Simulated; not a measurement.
LuPt3, DFT, LDA, all-electron PAW with datasets made for the crystal, scalar-relativistic, run on 1 thread of Arm Neoverse V2 on a shared host.

The cell comes from COD entry 1523563, which wasn't checked; take it as a given geometry. The listed cell was then made from it by scaling, straining or moving an atom.

Command: `dft run input.yaml --threads 1 --pin off --max-ram 4096MiB --backend cpu --events-out ev --progress --plain --runs-dir out`

```yaml
crystal:
  lattice:
    - [4.027, 0.0, 0.0]
    - [0.0, 4.027, 0.0]
    - [0.0, 0.0, 3.94646]
  atoms:
    - { symbol: Lu, position: [0.0, 0.0, 0.0] }
    - { symbol: Pt, position: [0.0, 0.5, 0.5] }
    - { symbol: Pt, position: [0.5, 0.0, 0.5] }
    - { symbol: Pt, position: [0.5, 0.5, 0.0] }
kpoints:
  mp_grid: { grid: [8, 8, 8] }
scf:
  occupations: { method: fermi_dirac, width: 0.03 }
hamiltonian:
  xc: lda
  pseudopotentials: { kind: all_electron, datasets: crystal }
output:
  forces: true
  stress: true
  eigenvalues: true
  efg: { contact_densities: true }
```

Task: How large is the problem that the program sets up?

Result: 75 irreducible k-points, 907 plane waves at Γ, 48 bands.

Task: Estimate the wall time and the peak memory.

Result: 65 s of wall time for 14 SCF iterations, with a peak of 1.1 GiB. Times on shared machines scatter by tens of per cent.

Task: And the same cell and mesh by PAW with the default files, asked for forces, stress, eigenvalues, efg, on the same hardware?

Result: 18 s, peak memory 0.51 GiB.
